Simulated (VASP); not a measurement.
The system is HgS.

```
Hg S
1.0
     4.14500    0.00000    0.00000
    -2.07250    3.58968    0.00000
     0.00000    0.00000    9.49600
Hg S
3 3
Direct
  0.71980 0.00000 0.66667
  0.00000 0.71980 0.33333
  0.28020 0.28020 0.00000
  0.48890 0.00000 0.16667
  0.00000 0.48890 0.83333
  0.51110 0.51110 0.50000
```

Measurements of this composition are mostly on another form, of space group No. 152.

```yaml
Program: VASP 6.6.1
Task: relaxation of cell and atoms
Functional: LDA
Potentials_or_basis: VASP PAW LDA potentials, release 64 (Hg, S)
Cutoff: 600 eV
k_mesh: 9 × 9 × 3
Occupations: gaussian, width 0.03 eV
Spin: no spin polarisation
```

At the start: pressure -1.0 GPa; volume 23.55 Å³/atom.

**Question.** How do energy, volume and symmetry change on relaxing?

**Answer.** Over 26 steps the energy falls by 12.8 meV/atom and the volume is 21.88 Å³/atom (-7.1 %); space group P3_221 (No. 154, to 0.05 Å).

The path:
```tsv
step	energy change (eV)	largest force (eV/Å)	pressure (GPa)	volume (Å³)
1	0.0000	0.1792	-1.04	141.29
2	-0.0134	0.3133	0.32	138.19
3	-0.0135	0.3249	0.43	137.93
4	-0.0262	0.2462	0.32	137.10
5	-0.0452	0.1320	0.13	134.63
6	-0.0458	0.1448	0.10	134.17
7	-0.0495	0.1312	-0.16	134.41
8	-0.0549	0.0910	-0.85	135.12
9	-0.0562	0.0878	-0.79	135.00
10	-0.0597	0.0769	-0.64	134.63
11	-0.0651	0.0561	-0.35	133.89
12	-0.0692	0.1058	0.28	132.42
13	-0.0706	0.0965	0.19	132.40
14	-0.0730	0.0683	-0.05	132.34
15	-0.0733	0.0550	-0.17	132.31
16	-0.0746	0.0567	-0.03	131.92
17	-0.0757	0.0595	0.24	131.23
18	-0.0765	0.0182	-0.10	131.52
19	-0.0765	0.0184	-0.07	131.50
20	-0.0766	0.0154	0.00	131.35
21	-0.0767	0.0143	0.01	131.29
22	-0.0767	0.0120	0.06	131.18
23	-0.0767	0.0133	0.02	131.25
24	-0.0767	0.0118	-0.02	131.29
25	-0.0767	0.0106	-0.04	131.32
26	-0.0767	0.0093	-0.05	131.28
```

Final structure:
```yaml
crystal:
  lattice:
    - [4.03884, 0.00000, 0.00000]
    - [-2.01942, 3.49774, 0.00000]
    - [0.00000, 0.00000, 9.29281]
  atoms:
    - { symbol: Hg, position: [0.67832, 0.00000, 0.66667] }
    - { symbol: Hg, position: [0.00000, 0.67832, 0.33333] }
    - { symbol: Hg, position: [0.32168, 0.32168, 0.00000] }
    - { symbol: S, position: [0.52299, 0.00000, 0.16667] }
    - { symbol: S, position: [0.00000, 0.52299, 0.83333] }
    - { symbol: S, position: [0.47701, 0.47701, 0.50000] }
```

Timing: the LDA cell relaxation behind this (6 atoms in its input) took 17 min (wall time) on 2 MPI ranks of Intel Xeon Platinum 8259CL (Skylake/Cascade Lake). The command was `mpirun -np 2 vasp_std > vasp.out`. The host was shared with other jobs, which can slow a run.
